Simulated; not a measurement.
## TlPF6: do the settings matter for the field gradients?

This input was run with an electronic-structure code:

```yaml
crystal:
  lattice:
    - [7.94, 0.0, 0.0]
    - [0.0, 7.94, 0.0]
    - [0.0, 0.0, 7.94]
  atoms:
    - { symbol: Tl, position: [0.5, 0.5, 0.5] }
    - { symbol: Tl, position: [0.0, 0.5, 0.0] }
    - { symbol: Tl, position: [0.0, 0.0, 0.5] }
    - { symbol: Tl, position: [0.5, 0.0, 0.0] }
    - { symbol: P, position: [0.0, 0.0, 0.0] }
    - { symbol: P, position: [0.5, 0.0, 0.5] }
    - { symbol: P, position: [0.5, 0.5, 0.0] }
    - { symbol: P, position: [0.0, 0.5, 0.5] }
    - { symbol: F, position: [0.1313076258, 0.1433891794, 0.9313077443] }
    - { symbol: F, position: [0.3686923742, 0.8566108206, 0.4313077443] }
    - { symbol: F, position: [0.6313076258, 0.3566108206, 0.0686922557] }
    - { symbol: F, position: [0.8686923742, 0.6433891794, 0.5686922557] }
    - { symbol: F, position: [0.9313077443, 0.1313076258, 0.1433891794] }
    - { symbol: F, position: [0.4313077443, 0.3686923742, 0.8566108206] }
    - { symbol: F, position: [0.0686922557, 0.6313076258, 0.3566108206] }
    - { symbol: F, position: [0.5686922557, 0.8686923742, 0.6433891794] }
    - { symbol: F, position: [0.1433891794, 0.9313077443, 0.1313076258] }
    - { symbol: F, position: [0.8566108206, 0.4313077443, 0.3686923742] }
    - { symbol: F, position: [0.3566108206, 0.0686922557, 0.6313076258] }
    - { symbol: F, position: [0.6433891794, 0.5686922557, 0.8686923742] }
    - { symbol: F, position: [0.8686923742, 0.8566108206, 0.0686922557] }
    - { symbol: F, position: [0.6313076258, 0.1433891794, 0.5686922557] }
    - { symbol: F, position: [0.3686923742, 0.6433891794, 0.9313077443] }
    - { symbol: F, position: [0.1313076258, 0.3566108206, 0.4313077443] }
    - { symbol: F, position: [0.0686922557, 0.8686923742, 0.8566108206] }
    - { symbol: F, position: [0.5686922557, 0.6313076258, 0.1433891794] }
    - { symbol: F, position: [0.9313077443, 0.3686923742, 0.6433891794] }
    - { symbol: F, position: [0.4313077443, 0.1313076258, 0.3566108206] }
    - { symbol: F, position: [0.8566108206, 0.0686922557, 0.8686923742] }
    - { symbol: F, position: [0.1433891794, 0.5686922557, 0.6313076258] }
    - { symbol: F, position: [0.6433891794, 0.9313077443, 0.3686923742] }
    - { symbol: F, position: [0.3566108206, 0.4313077443, 0.1313076258] }
kpoints:
  mp_grid: { grid: [3, 3, 3] }
scf:
  occupations: { method: fermi_dirac, width: 0.02 }
hamiltonian:
  xc: revpbe
  pseudopotentials: { kind: paw }
output:
  forces: true
  stress: true
  populations: true
  efg: { contact_densities: true }
```

It converged. Of its output the block on the nuclei alone is shown, without the SCF iterations, energies, forces and stress (one atom of each set):

```
--- PAW observables at the nuclei: V_zz in 10²¹ V/m², potentials from the cell's mean, atoms counted from 1 ---
  atom   1  Tl V_zz =    +0.774525   η = 0.0000   by run symmetry: allowed
            electrostatic potential = -17126.522034 V   contact ρ = 15293195.400690 e/Å³
  atom   5  P  V_zz =    -0.051595   η = 0.0000   by run symmetry: allowed
            electrostatic potential = -1484.375433 V   contact ρ = 16016.110298 e/Å³
  atom   9  F  V_zz =   +18.956013   η = 0.0732   by run symmetry: allowed
            electrostatic potential = -735.109315 V   contact ρ = 3132.320054 e/Å³
```

**Question.** Can these gradients be trusted, and how do they compare with a run on standard settings?

**Answer.** They agree with the standard run. Against the standard input the change is `hamiltonian.xc`: pbe → revpbe. A site carries the number of its first atom; V_zz in 10²¹ V/m².

```csv
site,V_zz standard,η standard,V_zz here,η here
Tl,0.78,0.00,0.77,0.00
P,-0.054,0.00,-0.052,0.00
F,18.85,0.08,18.96,0.07
```

The largest change of V_zz is on F, from 18.85 to 18.96. In per cent, |V_zz| changes by 0 on Tl, +1 on F (all sites that start above 0.5).

On the reference run: Spin–orbit coupling is left out, which by the program's warning shifts gradients at and beside heavy atoms such as Tl by some per cent, and by up to a factor of two.

Time and hardware: of two timed runs behind this (inputs of 32 atoms), the shorter needed 41 s of wall time and the longer 1.7 min, on one thread of Arm Neoverse V2. Launch command: `dft run input.yaml --threads 1 --pin off --max-ram 3072MiB --backend cpu --events-out ev --progress --plain --runs-dir out`. The hosts were shared, so the times are rough. The program was a development build.
